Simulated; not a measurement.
Runs of the program on ScAl. It takes space group Pm-3m (No. 221, cubic). Conventional cell: a = 3.370 Å, b = 3.370 Å, c = 3.370 Å, α = 90.00°, β = 90.00°, γ = 90.00°. Around Sc (site symmetry m-3m) lie 8 Al at 2.92 Å. Around Al (site symmetry m-3m) lie 8 Sc at 2.92 Å. The cell comes from a database or a generator and needn't be the stable form of this composition.

```csv
level,cutoff (eV),gap on the mesh (eV),pressure (GPa),relaxed volume (Å³/atom)
revPBE,420,none,0.0,(a)
r2SCAN,500,none,0.0,19.14
BLYP,420,none,0.0,19.87
RPBE,420,none,0.0,19.83
```

Alike in all rows: task relaxation of cell and atoms; potentials or basis built-in PAW; no spin polarisation; cell relaxed; k mesh 8 × 8 × 8; smearing fermi-dirac 0.05 eV.

Task: Fill in the values left out.

Result: (a) 19.69.

Caveats: the plane-wave basis is chosen anew once the cell has moved, so the energies of steps on either side of that aren't comparable; the PAW data sets come from PBE, with cores solved anew for the run's functional, which leaves a small shift of forces and pressure.

A gap of «none» marks a metal or a gap under the smearing width.

Runs at the PBE level aren't shown here.

Wall time of the runs with 2 atoms in the input: RPBE cell relaxation, 3.1 s; revPBE cell relaxation, 3.2 s; r2SCAN cell relaxation, 3.2 s; BLYP cell relaxation, 3.4 s. They ran on 2 threads of Arm Neoverse V1. This isn't a like-for-like benchmark. The hosts were shared, and the program was a development build.
